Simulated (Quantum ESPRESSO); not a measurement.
A run of Quantum ESPRESSO 7.5 is set up as follows.

pw.in

```
&CONTROL
  calculation = 'scf'
  prefix = 'pwscf'
  outdir = './tmp'
  pseudo_dir = './pseudo'
  tprnfor = .true.
  tstress = .true.
  disk_io = 'nowf'
/
&SYSTEM
  ibrav = 0
  nat = 4
  ntyp = 2
  ecutwfc = 55
  ecutrho = 440
  nbnd = 26
  occupations = 'smearing'
  smearing = 'fd'
  degauss = 0.00367493
/
&ELECTRONS
  conv_thr = 8d-10
  electron_maxstep = 120
  mixing_beta = 0.5
/
ATOMIC_SPECIES
I    126.9045 I.pbe-n-kjpaw_psl.0.2.UPF
Cu    63.5460 Cu.paw.z_11.ld1.psl.v1.0.0-low.upf
CELL_PARAMETERS angstrom
   4.3100000000    0.0000000000    0.0000000000
  -2.1550000000    3.7325694903    0.0000000000
   0.0000000000    0.0000000000    7.0900000000
ATOMIC_POSITIONS crystal
I      0.6488810000    0.3192120000    0.8877600000
I      0.3241550000    0.6675030000    0.3829240000
Cu     0.6633910000    0.3258840000    0.4970780000
Cu     0.3417700000    0.6762280000    0.0020880000
K_POINTS automatic
7 7 4 0 0 0
```

Potentials or basis: SSSP 1.3 efficiency PBE.

Run with:

```console
$ OMP_NUM_THREADS=1 pw.x -in pw.in > pw.out
```

(1) Predict the largest force.

(2) Estimate the pressure.

(3) What does it give for the band gap on the k mesh?

## Answers

(1) 0.468 eV/Å.

(2) -0.1 GPa.

(3) 1.09 eV, direct.

Caveat: spin-orbit coupling is left out, which moves the levels of the heavy elements.

Timing: the PBE single point behind this (4 atoms in its input) took 6.8 min (wall time) on one thread of Arm Neoverse N1. The host was shared with other jobs.
